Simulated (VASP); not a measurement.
Crystal: B2O3.

```
CELL_PARAMETERS angstrom
3.91700 -2.31248 0.00000
3.91700 2.31248 0.00000
0.00000 0.00000 4.13586
ATOMIC_POSITIONS crystal
B 0.00606 0.32431 0.56764
B 0.99394 0.67569 0.06764
B 0.32431 0.00606 0.06764
B 0.67569 0.99394 0.56764
O 0.75541 0.24459 0.50029
O 0.24459 0.75541 0.00029
O 0.92048 0.66033 0.41852
O 0.07952 0.33967 0.91852
O 0.66033 0.92048 0.91852
O 0.33967 0.07952 0.41852
```

The cell is a database's computed one.

Base run:

| Item | Value |
| --- | --- |
| Program | VASP 6.6.1 |
| Functional | PBEsol |
| Potentials or basis | VASP PAW PBE potentials, release 64 (B, O) |
| Cutoff | 520 eV |
| k mesh | 6 × 6 × 6 |
| Occupations | gaussian, width 0.02 eV |
| Spin | no spin polarisation |

Its results: band gap on the k mesh 8.42 eV, indirect (least direct gap 8.70 eV).

Problem. The run is repeated on the same cell with these changes: functional from PBEsol to r2SCAN. What comes out?

Solution. Band gap on the k mesh 9.32 eV, indirect (least direct gap 9.59 eV).

r2SCAN gives the wider gap, since meta-GGAs in the generalised Kohn-Sham scheme recover part of the derivative discontinuity.

Wall times with 10 atoms in the input: PBEsol band structure, 97 s; r2SCAN band structure, 7.4 min. They ran on one MPI rank of Intel Xeon 6975P-C (Granite Rapids). Launch command: `mpirun -np 1 vasp_std > vasp.out`. This isn't a like-for-like benchmark. The hosts were shared with other jobs, which can slow a run.
